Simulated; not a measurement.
**AlN with an Al vacancy: Gradients around a point defect**

Defect: an Al vacancy, cell charge -3, 47 atoms; a supercell of AlN (wurtzite type, P6_3mc) built from a COD entry (the entry's cell lengths or inner coordinates differ somewhat from later room-temperature determinations), with all atoms left at the host's positions.

```
Al N
1.0
     9.33900    0.00000    0.00000
    -3.11300    5.39187    0.00000
     0.00000    0.00000    9.96200
Al N
23 24
Direct
  0.11111 0.33333 0.50000
  0.11111 0.83333 0.00000
  0.11111 0.83333 0.50000
  0.44444 0.33333 0.00000
  0.44444 0.33333 0.50000
  0.44444 0.83333 0.00000
  0.44444 0.83333 0.50000
  0.77778 0.33333 0.00000
  0.77778 0.33333 0.50000
  0.77778 0.83333 0.00000
  0.77778 0.83333 0.50000
  0.22222 0.16667 0.25000
  0.22222 0.16667 0.75000
  0.22222 0.66667 0.25000
  0.22222 0.66667 0.75000
  0.55556 0.16667 0.25000
  0.55556 0.16667 0.75000
  0.55556 0.66667 0.25000
  0.55556 0.66667 0.75000
  0.88889 0.16667 0.25000
  0.88889 0.16667 0.75000
  0.88889 0.66667 0.25000
  0.88889 0.66667 0.75000
  0.11111 0.33333 0.19000
  0.11111 0.33333 0.69000
  0.11111 0.83333 0.19000
  0.11111 0.83333 0.69000
  0.44444 0.33333 0.19000
  0.44444 0.33333 0.69000
  0.44444 0.83333 0.19000
  0.44444 0.83333 0.69000
  0.77778 0.33333 0.19000
  0.77778 0.33333 0.69000
  0.77778 0.83333 0.19000
  0.77778 0.83333 0.69000
  0.22222 0.16667 0.44000
  0.22222 0.16667 0.94000
  0.22222 0.66667 0.44000
  0.22222 0.66667 0.94000
  0.55556 0.16667 0.44000
  0.55556 0.16667 0.94000
  0.55556 0.66667 0.44000
  0.55556 0.66667 0.94000
  0.88889 0.16667 0.44000
  0.88889 0.16667 0.94000
  0.88889 0.66667 0.44000
  0.88889 0.66667 0.94000
```

Sites (sets of like atoms) are named by element and the number of their first atom in this list.

The vacancy sits at fractional position (0.1111, 0.3333, 0.0000).

Computed with an electronic-structure code: DFT, PBE, plane waves and PAW, scalar-relativistic, 420 eV cutoff, Γ-centred 3×4×2 k-points, Fermi–Dirac smearing 0.01 eV, cell charge -3.

C_Q = eQV_zz/h, which is 24.18 MHz for Q = 1 b and V_zz = 10²¹ V/m²; η = (V_xx − V_yy)/V_zz.

Moments used: Q(14N) = 20.44 mb; Q(27Al) = 146.6 mb.

The last gradient column comes from a run on the pure host: its own cell of 4 atoms at the same lattice, PBE, 12×12×7 k-points, atoms as given. Small differences can come from the two k-meshes. Its pressure is 4 GPa.

Problem. What gradients do the nuclei at and around the defect feel?

Solution. The run is not spin-polarised.

| site | atoms alike | distance (Å) | V_zz (10²¹ V/m²) | η | C_Q (MHz) | V_zz (η) in the pure host |
| --- | --- | --- | --- | --- | --- | --- |
| N24 | 1 | 1.89 | -1.07 | 0.37 | -0.528 | -0.050 (0.00) |
| N45 | 1 | 1.89 | -1.76 | 0.58 | -0.872 | -0.050 (0.00) |
| N39 | 1 | 1.89 | -2.90 | 0.26 | -1.43 | -0.050 (0.00) |
| N37 | 1 | 1.89 | -2.89 | 0.30 | -1.43 | -0.050 (0.00) |
| Al20 | 1 | 3.07 | -1.48 | 0.33 | -5.25 | 0.25 (0.00) |
| Al21 | 1 | 3.07 | -1.25 | 0.50 | -4.43 | 0.25 (0.00) |
| Al3 | 1 | 5.87 | -0.21 | 0.66 | -0.730 | 0.25 (0.00) |
| N40 | 1 | 6.47 | -0.36 | 0.40 | -0.178 | -0.050 (0.00) |

The nearest sites are listed, then the nearest (where missing) and the farthest of each element: 8 of 47 sites, with |V_zz| up to 1.61 on the others.

Against the pure host, among the host's own atoms, the gradient tensor moves most on N39 at 1.89 Å, by 2.92 along its most changed direction (V_zz from -0.050 to -2.90, now along another axis); on N40, the farthest listed (6.47 Å), it moves by 0.31. On N45, N39, N37 and Al20 the largest value lies along another axis than in the host, so the two V_zz can't be compared directly. On Al21 and Al3 the defect's part outweighs the host's, and V_zz turns sign along the same axis.

The defect repeats with the cell of 47 atoms, so it feels its images. Al3 and N40 lie about as near to a second image as to the first, so V_zz and η there (zeros too) aren't those beside a lone defect. The shape of the repeated cell lowers the symmetry of the defect's site from 3m to 1, so η and the spread among like neighbours partly reflect the cell. A uniform background compensates the cell's charge. With a gap of 0.9 eV on this mesh, small gradients can still move by 0.1 × 10²¹ V/m² or more as the k-mesh gets denser. The neighbours have not yet relaxed around the defect (largest force 2.9 eV/Å), and relaxing can change the values around it severalfold.

The run took 3.4 min of wall time (3.4 min of CPU time) and 1.2 GiB at its peak, on 1 thread of Arm Neoverse V1 (aarch64; 8 cores open to the job, memory cap 3.0 GiB, no GPU), a shared host with a load of 0.5 a core.
